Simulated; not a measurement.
CsLuS₂ (P6_3/mmc) from a database of computed structures at its r2SCAN geometry, run in a plane-wave code at 2 levels of theory. (Simulation; spin polarisation is off.)

The r2SCAN input:
```yaml
crystal:
  lattice:
    - [3.9976333753, 0.0, 0.0]
    - [-1.9988166876, 3.462052058, 0.0]
    - [0.0, 0.0, 16.039701979]
  atoms:
    - { symbol: Cs, position: [0.3333333333, 0.6666666667, 0.25] }
    - { symbol: Cs, position: [0.6666666667, 0.3333333333, 0.75] }
    - { symbol: Lu, position: [0.0, 0.0, 0.5] }
    - { symbol: Lu, position: [0.0, 0.0, 0.0] }
    - { symbol: S, position: [0.3333333333, 0.6666666667, 0.910494506] }
    - { symbol: S, position: [0.6666666667, 0.3333333333, 0.089505494] }
    - { symbol: S, position: [0.6666666667, 0.3333333333, 0.410494506] }
    - { symbol: S, position: [0.3333333333, 0.6666666667, 0.589505494] }
kpoints:
  mp_grid: { grid: [12, 12, 2] }
  band_path:
    path:
      - [0.0, 0.0, 0.0]
      - [0.5, 0.0, 0.0]
      - [0.3333333333, 0.3333333333, 0.0]
      - [0.0, 0.0, 0.5]
      - [0.5, 0.0, 0.5]
      - [0.3333333333, 0.3333333333, 0.5]
      - [0.0, 0.5, 0.0]
    npoints: 1
hamiltonian:
  xc: r2scan
scf:
  occupations: { method: fixed }
  n_extra_bands: 6
output:
  forces: true
  stress: true
  eigenvalues: true
```

Main results, then, where recorded, the levels near the gap in eV from the Fermi energy (columns number the bands from 0), one row a point of the path (Γ, M, K, A, L, H, M):
```
Crystal: 8 atoms, lattice volume = 221.990 Å³
Symmetry: 24 space group operations
Space group: P63/mmc (ITA 194)
```
```
Basis set: ecut = 500 eV, 5681 PW (Γ)
k-points: 38 of 288
SCF 1 converged in 8 iterations: F = -44499.248992 eV  dr2 = 2.15e-8
Free energy (F): -44499.248992 eV
Fermi energy:    7.275730 eV
--- Forces (eV/Å), atoms counted from 1 ---
  atom   1  Cs      0.00000      0.00000      0.00000
  atom   2  Cs      0.00000      0.00000      0.00000
  atom   3  Lu      0.00000      0.00000      0.00000
  atom   4  Lu      0.00000      0.00000      0.00000
  atom   5  S       0.00000      0.00000    -0.00121
  atom   6  S       0.00000      0.00000      0.00121
  atom   7  S       0.00000      0.00000    -0.00121
  atom   8  S       0.00000      0.00000      0.00121
--- Stress (GPa, compression-positive) ---
       -0.004471       0.000000       0.000000
        0.000000      -0.004471       0.000000
        0.000000       0.000000       0.037981
  P = ⅓ Tr σ = 0.0097 GPa (0.097 kbar)
```
```tsv
band_41	band_42	band_43	band_44	band_45	band_46	band_47	band_48
-0.047	-0.007	-0.007	0.000	0.000	3.378	3.709	4.192
-1.250	-1.065	-0.927	-0.800	-0.766	2.511	3.201	3.812
-1.344	-1.344	-1.147	-1.113	-1.113	4.040	4.350	5.207
-0.395	-0.004	-0.004	-0.004	-0.004	3.556	3.556	4.253
-1.431	-0.922	-0.922	-0.858	-0.858	2.769	2.769	4.345
-1.417	-1.294	-1.294	-1.068	-1.068	4.199	4.199	5.218
-1.250	-1.065	-0.927	-0.800	-0.766	2.511	3.201	3.812
```

r2SCAN gives an indirect gap of 2.51 eV, from Γ to M; the least direct gap is 3.28 eV at M.

**Question.** In the first input these blocks are replaced (the band path and keys that only write files left aside):
```yaml
kpoints:
  mp_grid: { grid: [6, 6, 2] }
hamiltonian:
  xc: hse06
```
What comes out?

**Answer.**
```
Basis set: ecut = 420 eV, 4349 PW (Γ)
k-points: 14 of 72
SCF 1 stopped early in 3 iterations: F = -44428.996540 eV  dr2 = 2.56e-4
Exchange kernel: α = 0.2500, screened, ω = 0.2079 Å⁻¹, Wigner–Seitz truncation, v(0) = 1046.7781 eV·Å³, q-mesh 6×6×2
SCF 2 stopped early in 7 iterations: F = -44441.673373 eV  dr2 = 2.33e-6
hybrid outer 1: dexx = +3.747e-2 eV, tail = 1.06e-3 eV
SCF 3 converged in 7 iterations: F = -44441.671789 eV  dr2 = 4.92e-10
hybrid outer 2: dexx = +3.450e-6 eV, tail = 1.39e-7 eV, Δε = 4.47e-3 eV, ΔF = 6.81e-3 eV/Å
SCF 4 converged in 2 iterations: F = -44441.671789 eV  dr2 = 6.53e-10
hybrid outer 3: dexx = +3.093e-9 eV, tail = 1.76e-9 eV, Δε = 8.04e-5 eV, ΔF = 2.10e-4 eV/Å
Free energy (F): -44441.671789 eV
Fermi energy:    6.871224 eV
--- Forces (eV/Å), atoms counted from 1 ---
  atom   1  Cs      0.00000      0.00000      0.00000
  atom   2  Cs      0.00000      0.00000      0.00000
  atom   3  Lu      0.00000      0.00000      0.00000
  atom   4  Lu      0.00000      0.00000      0.00000
  atom   5  S       0.00000      0.00000    -0.08243
  atom   6  S       0.00000      0.00000      0.08243
  atom   7  S       0.00000      0.00000    -0.08243
  atom   8  S       0.00000      0.00000      0.08243
--- Stress (GPa, compression-positive) ---
        0.625565       0.000000       0.000000
        0.000000       0.625565       0.000000
        0.000000       0.000000       0.122044
  P = ⅓ Tr σ = 0.4577 GPa (4.577 kbar)
```
```tsv
band_41	band_42	band_43	band_44	band_45	band_46	band_47	band_48
-0.064	-0.009	-0.009	0.000	0.000	3.877	4.237	4.731
-1.301	-1.145	-0.999	-0.864	-0.828	3.088	3.824	4.404
-1.415	-1.415	-1.226	-1.173	-1.173	4.675	5.045	5.912
-0.443	-0.005	-0.005	-0.005	-0.005	4.078	4.078	4.884
-1.495	-0.992	-0.992	-0.925	-0.925	3.358	3.358	4.968
-1.498	-1.377	-1.377	-1.121	-1.121	4.862	4.862	5.925
-1.301	-1.145	-0.999	-0.864	-0.828	3.088	3.824	4.404
```
With HSE06 the valence top lies at Γ and the conduction bottom at M, 3.09 eV higher; the smallest vertical gap, at Γ, is 3.88 eV. The mean pressure at these positions is +0.5 GPa, compression counted positive. The stress of a hybrid is loosely converged here.

The hybrids run on coarser meshes, which limits their stresses and small splittings of levels.

Totals of different functionals can't be compared.

The runs are scalar-relativistic, without spin-orbit coupling.

Run times: 5 timed runs behind this (inputs of 8 atoms) took 16 s to 5.2 min of wall time each (median 21 s), on 4 threads of Arm Neoverse V1. For example: r2SCAN single point, 21 s; r2SCAN relaxation, 30 s; HSE06 single point, 5.2 min. Launch command: `dft run input.yaml --threads 4 --pin off --max-ram 5529MiB --backend cpu --events-out ev --progress --plain --runs-dir out`. The times give a sense of scale, and aren't a controlled comparison. The hosts were shared, and the program was a development build.
